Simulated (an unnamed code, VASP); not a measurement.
## One calculation of LaH3, two programs

The input INCAR:

```
SYSTEM = LaH3
PREC = Accurate
ENCUT = 520
EDIFF = 1E-7
ISMEAR = -1
SIGMA = 0.05
LREAL = .False.
LASPH = .True.
NELM = 100
ALGO = Normal
ISIF = 2
LWAVE = .False.
LCHARG = .False.
GGA = PE
NBANDS = 15
```

Contents of KPOINTS:

```
regular mesh
0
Gamma
  8 8 8
  0 0 0
```

File POSCAR:

```
LaH3
1.0
    0.0000000000      2.7488197058      2.7488197058
    2.7488197058      0.0000000000      2.7488197058
    2.7488197058      2.7488197058      0.0000000000
La H
1 3
Direct
    0.0000000000      0.0000000000      0.0000000000
    0.2500000000      0.2500000000      0.2500000000
    0.7500000000      0.7500000000      0.7500000000
    0.5000000000      0.5000000000      0.5000000000
```

Contents of input.yaml:

```yaml
crystal:
  lattice:
    - [0.0, 2.7488197058, 2.7488197058]
    - [2.7488197058, 0.0, 2.7488197058]
    - [2.7488197058, 2.7488197058, 0.0]
  atoms:
    - { symbol: La, position: [0.0, 0.0, 0.0] }
    - { symbol: H, position: [0.25, 0.25, 0.25] }
    - { symbol: H, position: [0.75, 0.75, 0.75] }
    - { symbol: H, position: [0.5, 0.5, 0.5] }
hamiltonian:
  xc: pbe
  pseudopotentials: { kind: paw }
kpoints:
  mp_grid: { grid: [8, 8, 8] }
scf:
  occupations: { method: fermi_dirac, width: 0.05 }
output:
  forces: true
  stress: true
  eigenvalues: true
```

Change from the starting cell: volume scaled by 0.96.

Alike in both runs: task single point; functional PBE; k mesh 8 × 8 × 8; occupations fermi-dirac, width 0.05 eV; no spin polarisation.

|  | VASP | unnamed code |
| --- | --- | --- |
| version | VASP 6.6.1 | unnamed code |
| potentials or method | VASP PAW PBE potentials, release 64 (La, H) | unnamed-code PAW |
| plane-wave cutoff (eV) | 520 | 420 |
| valence electrons in the cell | 14 | 14 |

```tsv
	VASP	unnamed code	unnamed code less VASP
gap on the k mesh at the Fermi level (eV)	none	none	-
pressure (GPa)	3.0	3.3	+0.27
```

A gap of «none» marks a metal or a gap that the smearing closes.

Spin-orbit coupling is left out, which matters for the levels of La.

Time and hardware:

- unnamed code: 1.3 s of wall time on 2 threads of an Arm Neoverse V1, started by `dft run input.yaml --threads 2 --pin off --max-ram 5120MiB --backend cpu --events-out ev --progress --plain --runs-dir out`.

Each time is that of a single run on a shared host, so it is rough. A run may also have computed things that aren't shown. The unnamed code was a development build. These times show the scale of the cost.
